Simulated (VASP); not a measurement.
Input of a VASP 6.6.1 run:

INCAR

```
PREC     = Accurate       # precision mode
ENCUT    = 520            # plane-wave cutoff, eV
EDIFF    = 1E-6           # SCF threshold, eV
ISMEAR   = 0              # smearing method
SIGMA    = 0.1            # smearing width, eV
LREAL    = Auto         
LASPH    = True           # aspherical terms in the spheres
NELM     = 100            # most SCF steps
ALGO     = Fast           # electronic algorithm
ISIF     = 2              # what is computed and relaxed
LWAVE    = False          # write WAVECAR
LCHARG   = True           # write CHGCAR
GGA      = PE             # functional
LELF     = True           # ELF
LVHAR    = True         
NBANDS   = 66             # bands
ISYM     = 0
```

KPOINTS

```
Automatic mesh
0
Gamma
  4 4 4
  0.5 0.5 0.5
```

Contents of POSCAR:

```
AlPt
1.0
    0.0000000000      0.0000000000      6.1830920000
    6.1830920000      0.0000000000      0.0000000000
    0.0000000000      6.1830920000      0.0000000000
Al Pt
8 8
Direct
    0.0000000000      0.0000000000      0.0000000000
    0.5000000000      0.0000000000      0.0000000000
    0.0000000000      0.0000000000      0.5000000000
    0.5000000000      0.0000000000      0.5000000000
    0.0000000000      0.5000000000      0.0000000000
    0.5000000000      0.5000000000      0.0000000000
    0.0000000000      0.5000000000      0.5000000000
    0.5000000000      0.5000000000      0.5000000000
    0.2500000000      0.2500000000      0.2500000000
    0.7500000000      0.2500000000      0.2500000000
    0.2500000000      0.2500000000      0.7500000000
    0.7500000000      0.2500000000      0.7500000000
    0.2500000000      0.7500000000      0.2500000000
    0.7500000000      0.7500000000      0.2500000000
    0.2500000000      0.7500000000      0.7500000000
    0.7500000000      0.7500000000      0.7500000000
```

Potentials or basis: VASP PAW PBE potentials, release 64 (Al, Pt).

Command:

```sh
$ cat potpaw_PBE.64/Al/POTCAR potpaw_PBE.64/Pt/POTCAR > POTCAR
$ mpirun -np 1 vasp_std > vasp.out
```

Question: Predict the pressure.

Answer: -0.4 GPa.

Question: Estimate the band gap on the k mesh.

Answer: None (metal or under the smearing width).

Spin-orbit coupling is left out, which matters for the levels of Pt.

Run time: the PBE single point behind this (16 atoms in its input) took 4.2 min of wall time on one MPI rank of Intel Xeon 6975P-C (Granite Rapids). The host was shared, so the time is rough.
